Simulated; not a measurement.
A run of the program:

File input.yaml:

```yaml
crystal:
  lattice:
    - [0.0, 3.169, 3.169]
    - [3.169, 0.0, 3.169]
    - [3.169, 3.169, 0.0]
  atoms:
    - { symbol: Nd, position: [0.0, 0.0, 0.0], spin: 3.0 }
    - { symbol: Sb, position: [0.5, 0.5, 0.5] }
hamiltonian:
  xc: r2scan
  pseudopotentials: { kind: paw }
magnetization:
  spin_polarized: true
kpoints:
  mp_grid: { grid: [7, 7, 7] }
  band_path:
    path:
      - [[0.0, 0.0, 0.0], [0.5, 0.0, 0.5], [0.5, 0.25, 0.75], [0.375, 0.375, 0.75], [0.0, 0.0, 0.0], [0.5, 0.5, 0.5], [0.625, 0.25, 0.625], [0.5, 0.25, 0.75], [0.5, 0.5, 0.5], [0.375, 0.375, 0.75]]
      - [[0.625, 0.25, 0.625], [0.5, 0.0, 0.5]]
    npoints: 14
scf:
  occupations: { method: fermi_dirac, width: 0.05 }
  n_extra_bands: 6
output:
  forces: true
  stress: true
  eigenvalues: true
  fatbands: true
  write_density: true
  write_potential: true
  elf: true
  volumetric_format: npy
```

Potentials or basis: built-in PAW.

Launch:

```bash
$ dft run input.yaml --threads 2 --pin off --max-ram 5120MiB --backend cpu --events-out ev --progress --plain --runs-dir out
```

Hardware: 2 threads of Arm Neoverse V2 (shared host).

Q: How long does it take, and how much memory?

A: Run time: 21 s on 2 threads of Arm Neoverse V2 (shared host), peak memory 0.63 GiB. Counts: scf iterations 21, plane waves 1639, k points 20, bands 21.
